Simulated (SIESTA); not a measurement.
Crystal: AlIr.

```
Ir Al
1.0
     2.99455    0.00000    0.00000
     0.00000    2.99455    0.00000
     0.00000    0.00000    2.99455
Ir Al
1 1
Direct
  0.50000 0.50000 0.50000
  0.00000 0.00000 0.00000
```

The cell comes from a database or a generator and needn't be the stable form of this composition.

Base run:

| Item | Value |
| --- | --- |
| Program | SIESTA 5.4.2 |
| Functional | PBE |
| Potentials or basis | PseudoDojo 0.4 standard (PBE files) |
| Basis | DZP (energy shift 0.003 Ry; two zetas on semicore shells) |
| Grid cutoff | 800 Ry |
| Energy shift | 0.003 Ry |
| k mesh | 9 × 9 × 9 |
| Occupations | fermi-dirac, width 0.05 eV |
| Spin | no spin polarisation |

Its results: band gap on the k mesh none (metal or under the smearing width); pressure 5.3 GPa.

**Question.** The run is repeated on the same cell with these changes: functional from PBE to LDA; potentials or basis from PseudoDojo 0.4 standard (PBE files) to PseudoDojo 0.4 standard (LDA files). What comes out?

**Answer.** Band gap on the k mesh none (metal or under the smearing width); pressure -6.3 GPa.

Caveats: short orbitals over semicore shells can move pressures by several GPa; the valence orbitals were made in a potential fitted to the semicore shell under them, which widens gaps by tenths of an eV or more; the basis of atomic orbitals isn't converged, which shifts pressures, moduli and gaps; spin-orbit coupling is left out, which moves the levels of the heavy elements (some runs).

Wall times with 2 atoms in the input: LDA band structure, 82 s on one thread of Intel Xeon 6975P-C (Granite Rapids); PBE single point, 1.7 min on one thread of Arm Neoverse V2. Launch command: `siesta AlIr.fdf > AlIr.out 2>&1`. The times give a sense of scale, and aren't a controlled comparison. The hosts were shared with other jobs, which can slow a run.
